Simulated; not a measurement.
Runs of the program on SnAs. It takes space group Fm-3m (No. 225, cubic). Conventional cell: a = 5.681 Å, b = 5.681 Å, c = 5.681 Å, α = 90.00°, β = 90.00°, γ = 90.00°. Around Sn (site symmetry m-3m) lie 6 As at 2.84 Å. As (site symmetry m-3m) is surrounded by 6 Sn at 2.84 Å.

```csv
task,level,potentials or basis,spin,cell,k mesh,cutoff (eV),smearing,basis error allowed,gap on the mesh (eV),pressure (GPa),relaxed volume (Å³/atom)
relaxation of cell and atoms,revPBE+D4,"all-electron LAPW, scalar-relativistic",off,relaxed,8 × 8 × 8,-,fermi-dirac 0.05 eV,0.001 eV/atom,-,0.0,23.20
phonons,PBEsol,"all-electron LAPW, scalar-relativistic",off,as given,6 × 6 × 6,247,fermi-dirac 0.05 eV,0.001 eV/atom,none,-,-
relaxation of cell and atoms,PBEsol,"all-electron LAPW, scalar-relativistic",off,relaxed,8 × 8 × 8,-,fermi-dirac 0.05 eV,0.001 eV/atom,-,0.0,23.36
relaxation of cell and atoms,RPBE,"all-electron LAPW, scalar-relativistic",off,relaxed,8 × 8 × 8,-,fermi-dirac 0.05 eV,0.001 eV/atom,-,0.0,25.14
band structure,PBEsol,"all-electron LAPW, relativistic spinors","SOC, no magnetisation",as given,6 × 6 × 6,228,fermi-dirac 0.05 eV,0.001 eV/atom,-,1.1,-
band structure,PBEsol,"all-electron LAPW, scalar-relativistic",off,as given,8 × 8 × 8,228,fermi-dirac 0.05 eV,0.001 eV/atom,-,(a),-
single point,r2SCAN+rVV10,all-electron PAW datasets made for the crystal,off,as given,8 × 8 × 8,300,gaussian 0.1 eV,-,none,1.8,-
single point,LDA,"all-electron LAPW, scalar-relativistic",off,as given,8 × 8 × 8,228,gaussian 0.02 eV,0.001 eV/atom,none,(b),-
```

**Question.** Fill in the values left out.

**Answer.** (a) 1.4; (b) -0.3.

Caveats: the k mesh is thin for a metal, which can move the energy by tens of meV per atom (some runs); a metal's response needs a denser mesh (some runs); spin-orbit coupling is left out, which moves the levels of the heavy elements (some runs); pairwise dispersion overbinds metals, which lowers pressure and volume (some runs).

A k mesh can miss the band edges, and rows without SOC leave out spin-orbit coupling on As, Sn.

A gap of «none» marks a metal or a gap under the smearing width.

The runs don't all hold the same shells in valence.

Runs at the PBE level aren't shown here.

Cost: 8 timed runs behind this needed 8.7 to 64 s of wall time each (median 19 s), on one thread of Arm Neoverse V1 or Arm Neoverse V2. For example: LDA single point, 8.7 s; PBEsol band structure, 11 s; revPBE+D4 cell relaxation, 17 s; PBEsol cell relaxation, 22 s; RPBE cell relaxation, 27 s; PBEsol band structure with spin-orbit coupling, 64 s. Launch command: `dft run input.yaml --threads 1 --pin off --max-ram 3072MiB --backend cpu --events-out ev --progress --plain --runs-dir out`. The times give a sense of scale, and aren't a controlled comparison. The hosts were shared, so the times are rough. The program was a development build.
